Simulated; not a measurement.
Runs of the program on PtS. The structure is tetragonal, space group P4_2/mmc (No. 131). Conventional cell: a = 3.494 Å, b = 3.494 Å, c = 6.116 Å, α = 90.00°, β = 90.00°, γ = 90.00°. Pt (site symmetry mmm) is surrounded by 4 S at 2.32 Å. Around S (site symmetry -4m2) lie 4 Pt at 2.32 Å. The cell comes from a database or a generator and needn't be the stable form of this composition.

| task | level | cell | smearing | points for each segment of the path | gap on the mesh (eV) | pressure (GPa) | relaxed volume (Å³/atom) |
| --- | --- | --- | --- | --- | --- | --- | --- |
| single point | PBE | as given | gaussian 0.021 eV | - | 0.46 | 2.6 | - |
| single point | PBE | as given | gaussian 0.027 eV | - | 0.46 | 2.6 | - |
| single point | PBE | as given | gaussian 0.028 eV | - | 0.46 | 2.6 | - |
| band structure | PBEsol | as given | fermi-dirac 0.05 eV | 14 | 0.42 | (c) | - |
| relaxation of cell and atoms | PBE+D3(BJ) | relaxed | fermi-dirac 0.05 eV | - | 0.50 | 0.0 | 18.44 |
| single point | PBE | as given | gaussian 0.023 eV | - | 0.46 | 2.6 | - |
| single point | PBE | as given | gaussian 0.029 eV | - | 0.46 | 2.6 | - |
| band structure | PBE | as given | fermi-dirac 0.05 eV | 14 | 0.46 | 2.6 | - |
| relaxation of cell and atoms | PBE+D4 | relaxed | fermi-dirac 0.05 eV | - | 0.49 | 0.0 | 18.46 |
| relaxation of cell and atoms | revPBE | relaxed | fermi-dirac 0.05 eV | - | 0.39 | 0.0 | (a) |
| single point | PBE | as given | gaussian 0.011 eV | - | 0.46 | 2.6 | - |
| relaxation of cell and atoms | RPBE+D3(BJ) | relaxed | fermi-dirac 0.05 eV | - | 0.31 | 0.0 | (b) |

Alike in all rows: potentials or basis built-in PAW; no spin polarisation; k mesh 8 × 8 × 5; cutoff (eV) 420.

**Question.** Estimate the missing entries.

**Answer.** (a) 19.37; (b) 16.49; (c) -3.0.

Caveats: spin-orbit coupling is left out, which moves the levels of the heavy elements; odd divisions of the mesh miss points on the zone boundary, where band edges often lie, so the gap on the mesh can be too wide (some runs); the plane-wave basis is chosen anew once the cell has moved, so the energies of steps on either side of that aren't comparable (some runs); the PAW data sets come from PBE, with cores solved anew for the run's functional, which leaves a small shift of forces and pressure (some runs).

A k mesh can miss the band edges, and the runs leave out spin-orbit coupling on Pt.

Wall-clock times with 4 atoms in the input: PBE single point (6 runs), 2.7 to 3.9 s each; PBE band structure, 8.7 s; PBEsol band structure, 8.8 s; PBE+D3(BJ) cell relaxation, 13 s; PBE+D4 cell relaxation, 14 s; revPBE cell relaxation, 16 s; RPBE+D3(BJ) cell relaxation, 21 s. They ran on one thread of Intel Xeon at 2.3 GHz. Launch command: `dft run input.yaml --threads 1 --pin off --max-ram 3584MiB --backend cpu --events-out ev --progress --plain --runs-dir out`. Each time covers all that its run computed. The hosts were shared with other jobs. The program was a development build.
